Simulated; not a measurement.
# BiRh: pressure against volume

BiRh, P6_3/mmc, a = 4.111 Å, c = 5.636 Å. The structure is a COD entry; whether it is the stable form wasn't checked. The program: PBEsol, PAW, 420 eV, Γ-centred 12×12×8 mesh on 4 atoms, Gaussian smearing 0.10 eV; no spin polarisation. Shape and atoms are relaxed at each volume; pressure is positive in compression.

| V (Å³/atom) | P (GPa) |
| --- | --- |
| 18.148 | 23.43 |
| 18.766 | 15.87 |
| 19.385 | 9.58 |
| 20.003 | ? |
| 20.622 | -0.01 |
| 21.241 | -3.63 |
| 21.859 | -6.62 |
| 22.684 | -9.84 |

Problem. Take V0 = 20.622 Å³/atom, count pressures from its P0 = -0.01 GPa, fit the third-order Birch–Murnaghan form to the other rows, and predict the missing pressure.

Solution. With the Eulerian strain f = ½[(V0/V)^(2/3) − 1] and y = (P − P0)/[3f(1 + 2f)^(5/2)], the form is the line y = B0 + 1.5 B0 (B0′ − 4) f. Rows (f, y): 0.04447, 142.0; 0.03245, 139.4; 0.02105, 137.0; -0.00976, 129.9; -0.01905, 127.5; -0.03078, 124.8. Means f = 0.006397, y = 133.43; Σ(Δf)² = 0.004634, ΣΔfΔy = 1.063; the slope is their ratio. y = 132.0 + 229.4 f GPa, so B0 = 132.0 GPa and B0′ = 4 + 2 × (229.4)/(3 × 132.0) = 5.16. At V = 20.003, f = 0.01026, y = 134.35 and P = 4.34 GPa. The run gave 4.35 GPa, so the fit is 0.01 GPa too low, within the rms miss on the fitted rows (0.02 GPa).

Spin–orbit coupling is left out, which can shift energies with elements as heavy as these.

Wall times with 4 atoms in the input, where recorded: PBEsol fixed-volume relaxation (7 runs), 35 to 64 s each; PBEsol cell relaxation, 72 s. They ran on one thread of Arm Neoverse V1. The times give a sense of scale, and aren't a controlled comparison. The hosts were shared, so the times are rough. The program was a development build.
